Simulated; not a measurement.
Ionic part of the dielectric constant of GaAs at 40 GPa, mode by mode

Level of theory: DFT PBE, scalar-relativistic, plane waves, PAW. Settings: 420 eV plane-wave cutoff, Γ-centred 12×12×12 mesh, fixed occupations. No spin polarisation. Phonons by linear response, acoustic sum rule imposed.

It takes space group F-43m (No. 216, cubic). Conventional cell: a = 5.169 Å, b = 5.169 Å, c = 5.169 Å, α = 90.00°, β = 90.00°, γ = 90.00°. Ga (site symmetry -43m) is surrounded by 4 As at 2.24 Å. As (site symmetry -43m) has 4 Ga at 2.24 Å as nearest neighbours.

The real crystal has changed phase below this pressure. The run warned that the force constants aren't converged on this k mesh, so the frequencies and all that is formed from them are rough. The bands were filled as in an insulator; under compression the gap may have closed between mesh points.

The primitive cell has V = 34.52 Å³ and ε∞,zz = 10.622. Each polar mode adds Δε = (4.92064×10⁷/V)·S/ν² along z, with S its oscillator strength in e²/amu, ν in cm⁻¹ and V in Å³.

Q: From these modes, find each Δε and ε0,zz.
```json
{"ν (cm⁻¹)": "365.8", "S_zz (e²/amu)": "0.07623"}
```

A:
```csv
ν (cm⁻¹),Δε
365.8,0.81
```

The sum is 0.812, so ε0,zz = 11.43; the run's tensor has 11.43.

Q: Where do the longitudinal modes lie for a wave vector along z?

A: At 379 cm⁻¹. The Lyddane–Sachs–Teller product Π(ν_LO/ν_TO)² = 1.08 matches ε0/ε∞ = 1.08.

Cost: 1 run of about 3.7 core-minutes, on Arm Neoverse V1 (shared hosts).

The static dielectric response is overwhelmingly electronic in this calculation: the polar mode adds only about 0.81 to an ε∞ of 10.622. This is the pattern expected of a weakly polar covalent semiconductor. Ga and As differ only modestly in electronegativity, so their relative displacement produces a limited dipole, while the directional sp³ bonds supply a strong restoring force. Compression probably reduces the ionic share further by stiffening the bond-stretching motion, since the contribution falls with the square of the frequency. A smaller dynamical charge may act in the same direction, but a single volume can't separate the two effects.

The modest LO–TO splitting expresses the same weak polar coupling. Its agreement with the Lyddane–Sachs–Teller relation shows that the dielectric and phonon quantities are mutually consistent, not that either is accurate. Nor does a real optical frequency at the zone centre establish dynamical stability, because shear-like acoustic modes could still soften elsewhere in the Brillouin zone.
